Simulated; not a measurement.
# KNiF3 (Pm-3m): phonons with PBE

Aim: the phonons of KNiF3 with PBE.

Everything below comes from runs of the program. Logs are shortened: lines on timing, memory, paths and dates and some standing lists are left out, and cuts for length are marked.

**What was measured.**

From a printed reference work, monograph, for a bulk crystal of KNiF3: high-frequency dielectric constant 2.3.

The results are compared with them further down.

### 1 The structure

The structure is cubic, space group Pm-3m (No. 221). The conventional cell has a = 4.000 Å, b = 4.000 Å, c = 4.000 Å, α = 90.00°, β = 90.00°, γ = 90.00°. Around Ni (site symmetry m-3m) lie 6 F at 2.00 Å. Around K (site symmetry m-3m) lie 12 F at 2.83 Å. Around F (site symmetry 4/mmm) lie 2 Ni at 2.00 Å.

### 2 Phonons, PBE, collinear spin, ferromagnetic start

Contents of input.yaml:

```yaml
crystal:
  lattice:
    - [4.0, 0.0, 0.0]
    - [0.0, 4.0, 0.0]
    - [0.0, 0.0, 4.0]
  atoms:
    - { symbol: Ni, position: [0.5, 0.5, 0.5], spin: 1.0 }
    - { symbol: K, position: [0.0, 0.0, 0.0] }
    - { symbol: F, position: [0.5, 0.0, 0.5] }
    - { symbol: F, position: [0.0, 0.5, 0.5] }
    - { symbol: F, position: [0.5, 0.5, 0.0] }
hamiltonian:
  xc: pbe
  pseudopotentials: { kind: paw }
magnetization:
  spin_polarized: true
kpoints:
  mp_grid: { grid: [6, 6, 6] }
scf:
  occupations: { method: gaussian, width: 0.01 }
phonons:
  method: dfpt
  dielectric: true
  rigid_motions: translations
```

Potentials or basis: built-in PAW.

Command:

```
dft run input.yaml --threads 2 --pin off --max-ram 5632MiB --backend cpu --events-out ev --progress --plain --runs-dir out
```

Output:

```text
Warning: RAYON_NUM_THREADS=2 ignored (pool sized by the plan → 2); use --threads N
Engine: dft, x86_64-unknown-linux-gnu
Pseudopotentials: kind: paw
Pseudopotential: Ni, paw, valence charge 18, recommended cutoff 420 eV (normal), Ni.paw
Pseudopotential: K, paw, valence charge 9, recommended cutoff 420 eV (normal), K.paw
Pseudopotential: F, paw, valence charge 7, recommended cutoff 420 eV (normal), F.paw
Functional definition: PBE
  parameter kappa = 0.804
  parameter beta = 0.06672455060314922
  exchange = pbe_x(kappa = kappa, mu = beta*pi^2/3)
  correlation = pbe_c(beta = beta)
Crystal: 5 atoms, lattice volume = 64.000 Å³
Basis set: ecut = 420 eV, 1237 PW (Γ), exchange–correlation on 54×54×54 points (8 copies of the dense FFT grid, shifted against one another)
Bands: 30, of which v1, the nominal top of the filled ones, is band 24 counted from 1 (23 counted from 0)
Symmetry: 48 space group operations
Space group: Pm-3m (ITA 221), of the structure as read, at distance tolerance 4.0e-5 Å
Magnetic group: BNS 221.92 (UNI 1594), of the structure as read, at distance tolerance 4.0e-5 Å
k-points: 20 of 216
Non-local potential: Ni, projectors of the file, l = 0: 3, l = 1: 2, l = 2: 3, l = 3: 1
Non-local potential: K, projectors of the file, l = 0: 3, l = 1: 2, l = 2: 2
Non-local potential: F, projectors of the file, l = 0: 2, l = 1: 2, l = 2: 1
PAW form: soft (Blöchl's): semilocal exchange-correlation on the pseudo side does not see the compensation charge
PAW one-centre angular grid: Ni, 590 points (default); XC on 64 Gauss nodes
PAW one-centre angular grid: K, 110 points (default); XC on 64 Gauss nodes
PAW one-centre angular grid: F, 110 points (default); XC on 64 Gauss nodes
Initial density: superposition of atomic densities (chi_scale 0.1, normalization cell, long waves kept (reshape's long-wave potential 0.00 eV rms))
Starting moments: Σ|m| = 1 μB on 1 of 5 sites
Initial wavefunctions: pseudopotential atomic-orbital guess
Functional: x = pbe(κ = 0.804, μ = 0.2195149727645171), c = pbe(β = 0.06672455060314922)
SCF 1 converged in 13 iterations: F = -9805.054503 eV  dr2 = 1.58e-8
a single point of the input's cell can leave the moments in the input for a lower state (scf.lower_state_search): this run first made a single point of its cell. This run's own SCFs start from the density of the state that the single point found, with the moments in the input. The single point stayed on the moments in the input.
k-points: 80 of 216 (irreducible under 2 space group operations, time reversal used)
Initial density: read from a saved state, or passed on in memory by an earlier SCF of this step, an earlier step, the calling program or the single point that the run made first
Stability of the state it starts from, as read at its close in the collinear treatment: not read negative (Ritz values of 1 − χ₀K, real part plus size of imaginary part, from 0.90 to 0.99, by its mixing steps under the symmetry group of the SCF that read it); its run was given moments
Starting moments: Σ|m| = 1 μB on 1 of 5 sites; this step starts from the density that it was given
iter 1 solved again at ethr=2.59e-7 eV; its pass at ethr=3.10e-3 eV (dr2=1.24e-4 eV) is discarded
SCF iter   1: F=—  HF=-9805.054505 eV  |F-HF|=—  |Δ(HF+E_count)|=         —  Δρ=4.83e-6 (↑4.83e-6 ↓4.25e-6)  dr2=2.36e-8  dr2_m=3.75e-9  M=2.000 μB ∫|m|=2.033 μB  β_m=0.65  ethr=2.59e-7  ⟨swp⟩=3.0  Hψ=32806  notcnv=0
eigensolver tolerance schedule: the retry pair's looser diagonalisation over-reported the residual by 5256.69 of it (diagonalisation noise at 0.78 of the residual, at the tolerance the schedule requests for it); recorded, not acted on — ethr = c·dr2/N_el stays at c = 1.0e-1
preconditioner: auto → Resta (q_TF=auto, 2.601 Å⁻¹)  ε∞=4.2  [insulator: Δε(μ)=0.692 eV  Ē_g=16.314 eV  σ=0.010 eV  W_gap=1.00  n_scr=18 (ndim 8)  ℏωp=29.4 eV  f_vac=0.055  D(μ)=0.00/eV (n_scr^D=0)  ε∞_Penn≈4.2]
spin=Collinear: Resta preconditioning applied to the charge; magnetization (m = ρ↑ − ρ↓) channel mixes plain (no charge-response kernel on spin).
SCF iter   2: F=—  HF=-9805.054503 eV  |F-HF|=—  |Δ(HF+E_count)|=   1.26e-6  Δρ=2.36e-6 (↑2.32e-6 ↓2.36e-6)  dr2=4.77e-9  dr2_m=9.45e-10  M=2.000 μB ∫|m|=2.033 μB  β_m=0.46  ethr=4.92e-11  ⟨swp⟩=2.9  Hψ=9134  notcnv=0
SCF iter   3: F=—  HF=-9805.054503 eV  |F-HF|=—  |Δ(HF+E_count)|=   2.38e-9  Δρ=1.46e-6 (↑1.46e-6 ↓7.08e-7)  dr2=7.90e-10  dr2_m=4.64e-10  M=2.000 μB ∫|m|=2.033 μB  β_m=0.59  ethr=9.93e-12  ⟨swp⟩=2.0  Hψ=8480  notcnv=0
[... 56 lines left out ...]
  Γ frequencies (cm⁻¹): 0.00 0.00 0.00 141.36 141.36 141.36 148.83 148.83 148.83 184.53 184.53 184.53 437.46 437.46 437.46
  ε∞ (high-frequency dielectric tensor):
        2.633666     0.000000     0.000000
        0.000000     2.633666     0.000000
        0.000000     0.000000     2.633666
  ε⁰ (static dielectric tensor: ions relaxed, cell fixed):
        7.980902     0.000000     0.000000
        0.000000     7.980902     0.000000
        0.000000     0.000000     7.980902
  ε⁰ − ε∞ (ionic part):
        5.347236     0.000000     0.000000
        0.000000     5.347236     0.000000
        0.000000     0.000000     5.347236
  softest optical mode at Γ: 141.36 cm⁻¹; the repairs (sum rule, projections) moved no ω² at Γ by more than (5.37 cm⁻¹)²
  Born effective charges Z* (e; rows j = field, columns β = displacement):
    site 0:
         2.39673    0.00000   -0.00000
        -0.00000    2.39673    0.00000
        -0.00000    0.00000    2.39673
    site 1:
         1.21516   -0.00000   -0.00000
         0.00000    1.21516    0.00000
         0.00000    0.00000    1.21516
    site 2:
        -0.79931   -0.00000    0.00000
        -0.00000   -2.01326    0.00000
         0.00000    0.00000   -0.79931
    site 3:
        -2.01326   -0.00000   -0.00000
         0.00000   -0.79931    0.00000
        -0.00000    0.00000   -0.79931
    site 4:
        -0.79931    0.00000   -0.00000
         0.00000   -0.79931    0.00000
         0.00000    0.00000   -2.01326
  Z* charge neutrality: 1.972e-3 e pre-enforcement
  solved inside a basis spanned on kpoints, on 6×6×6 k-points, its susceptibility summed on 10×10×10: ε∞ is read to err by 5.4e-3, Z* by 1.9e-2 e (field_mesh: kpoints solves on kpoints); Z* is corrected for what the basis lacks
  optical modes at Γ without the LO–TO term, one row a degenerate level:
      ω (cm⁻¹)  modes    IR ((D/Å)²/amu)
        141.36      3             1.7299
        148.83      3             0.0000
        184.53      3            10.4914
        437.46      3            16.5876
  optical modes at Γ + LO–TO along q̂ = [1.0000, 0.0000, 0.0000]:
      ω (cm⁻¹)  modes    IR ((D/Å)²/amu)
        141.36      2             1.1533
        146.50      1             0.0219
        148.83      3             0.0000
        184.53      2             6.9943
        256.36      1             1.5186
        437.46      2            11.0584
        528.90      1             8.0625
  optical modes at Γ + LO–TO along q̂ = [0.0000, 1.0000, 0.0000]:
      ω (cm⁻¹)  modes    IR ((D/Å)²/amu)
        141.36      2             1.1533
        146.50      1             0.0219
        148.83      3             0.0000
        184.53      2             6.9943
        256.36      1             1.5186
        437.46      2            11.0584
        528.90      1             8.0625
  optical modes at Γ + LO–TO along q̂ = [0.0000, 0.0000, 1.0000]:
      ω (cm⁻¹)  modes    IR ((D/Å)²/amu)
        141.36      2             1.1533
        146.50      1             0.0219
        148.83      3             0.0000
        184.53      2             6.9943
        256.36      1             1.5186
        437.46      2            11.0584
        528.90      1             8.0625
```

optical_modes.tsv:

```text
# format = dft-optical-modes/1
# cell_volume_ang3 = 6.4e1
[... 10 lines left out ...]
1e0	0e0	0e0	1.4650333783517513e2	1	2.1897306038454717e-2	9.491361063328696e-4	5.851151561071987e-18	1.453204563191029e-17	3.607066927725571e-32	8.958588859636198e-32	2.2249743618315183e-31
[... 17 lines left out ...]
0e0	0e0	1e0	4.374643629996957e2	2	1.1058425116278121e1	2.396630557796809e-1	-1.493991105991483e-17	2.103904135784312e-18	2.3966305577968067e-1	1.283197944945844e-16	6.872313305929796e-32
0e0	0e0	1e0	5.289024966655752e2	1	8.062457777364127e0	2.3857504806419756e-33	-1.2728260433815646e-32	2.887454437188064e-17	6.790677188816593e-32	-1.5404910264302526e-16	3.4946626625402794e-1
```

Wall time 46 s (2 threads of AMD EPYC 9R45 (Zen 5), shared host); peak memory 1.3 GiB.

Results:

```
Free energy                                             : -9805.0545 eV
Band gap on the k mesh                                  : 0.69 eV, indirect (least direct gap 1.02 eV)
Net moment                                              : 2.00 μB per cell
Absolute moment                                         : 2.03 μB per cell
Site moments                                            : Ni +1.68; K -0.00; F +0.08 μB
Electronic dielectric tensor (diagonal)                 : 2.63
Born charges (mean of the diagonal)                     : Ni +2.40; K +1.22; F -1.20 e
Highest phonon frequency at Γ, LO-TO splitting left out : 437 cm⁻¹
Static dielectric tensor (diagonal)                     : 7.98
```

Levels at points of the mesh, in eV from the valence-band top:
Spin up:
```
              k point  band 22  band 23  band 24  band 25  band 26  band 27  band 28  band 29
   (0.00, 0.00, 0.00)    -2.60    -2.01    -2.01    -2.01     3.71     7.44     7.44     9.49
  (0.00, 0.00, -0.50)    -2.00    -1.32    -1.32    -1.29     6.68     7.29     8.41     9.96
  (0.00, -0.50, 0.00)    -2.00    -1.32    -1.32    -1.29     6.68     7.29     8.41     9.96
 (0.00, -0.50, -0.50)    -1.33    -1.33    -1.12     0.00     7.69     8.97     9.54     9.54
  (-0.50, 0.00, 0.00)    -2.00    -1.32    -1.32    -1.29     6.68     7.29     8.41     9.96
 (-0.50, 0.00, -0.50)    -1.33    -1.33    -1.12     0.00     7.69     8.97     9.54     9.54
 (-0.50, -0.50, 0.00)    -1.33    -1.33    -1.12     0.00     7.69     8.97     9.54     9.54
(-0.50, -0.50, -0.50)    -1.08    -1.08     0.00     0.00     7.53     7.53     7.53    10.60
```
Spin down:
| k point | band 19 | band 20 | band 21 | band 22 | band 23 | band 24 | band 25 | band 26 | band 27 | band 28 |
| --- | --- | --- | --- | --- | --- | --- | --- | --- | --- | --- |
| (0.00, 0.00, 0.00) | -3.19 | -3.19 | -1.02 | -1.02 | -1.02 | 0.69 | 0.69 | 3.90 | 7.45 | 7.45 |
| (0.00, 0.00, -0.50) | -3.39 | -3.39 | -1.00 | -0.42 | -0.42 | 0.70 | 1.52 | 7.07 | 7.33 | 8.42 |
| (0.00, -0.50, 0.00) | -3.39 | -3.39 | -1.00 | -0.42 | -0.42 | 0.70 | 1.52 | 7.07 | 7.33 | 8.42 |
| (0.00, -0.50, -0.50) | -3.73 | -2.87 | -0.42 | -0.42 | -0.18 | 1.01 | 2.62 | 7.91 | 8.99 | 9.63 |
| (-0.50, 0.00, 0.00) | -3.39 | -3.39 | -1.00 | -0.42 | -0.42 | 0.70 | 1.52 | 7.07 | 7.33 | 8.42 |
| (-0.50, 0.00, -0.50) | -3.73 | -2.87 | -0.42 | -0.42 | -0.18 | 1.01 | 2.62 | 7.91 | 8.99 | 9.63 |
| (-0.50, -0.50, 0.00) | -3.73 | -2.87 | -0.42 | -0.42 | -0.18 | 1.01 | 2.62 | 7.91 | 8.99 | 9.63 |
| (-0.50, -0.50, -0.50) | -2.85 | -2.85 | -0.15 | -0.15 | -0.15 | 2.62 | 2.62 | 7.58 | 7.58 | 7.58 |

Phonon frequencies in cm⁻¹ (negative: imaginary):
| q point | frequencies |
| --- | --- |
| (0.000, 0.000, 0.000) | 0 0 0 141 141 141 149 149 149 185 185 185 437 437 437 |

Electronic dielectric tensor:
```
2.63 0.00 0.00
0.00 2.63 0.00
0.00 0.00 2.63
```

Born effective charge tensors (e):
atom 1, Ni
```
2.40 0.00 0.00
0.00 2.40 0.00
0.00 0.00 2.40
```
atom 2, K
```
1.22 0.00 0.00
0.00 1.22 0.00
0.00 0.00 1.22
```
atom 3, F
```
-0.80  0.00  0.00
 0.00 -2.01  0.00
 0.00  0.00 -0.80
```
atom 4, F
```
-2.01  0.00  0.00
 0.00 -0.80  0.00
 0.00  0.00 -0.80
```
atom 5, F
```
-0.80  0.00  0.00
 0.00 -0.80  0.00
 0.00  0.00 -2.01
```

Static dielectric tensor, electrons and zone-centre modes:
```
7.98 0.00 0.00
0.00 7.98 0.00
0.00 0.00 7.98
```

Caveat: the gap is small at this level, which inflates the dielectric constant; a cell with one magnetic atom can't hold antiferromagnetic order, which such compounds often take.

### 3 Against experiment

Step 2. Measured high-frequency dielectric constant of KNiF3: 2.3 (a printed reference work, monograph). This calculation gives 2.63 (+14.5 %).
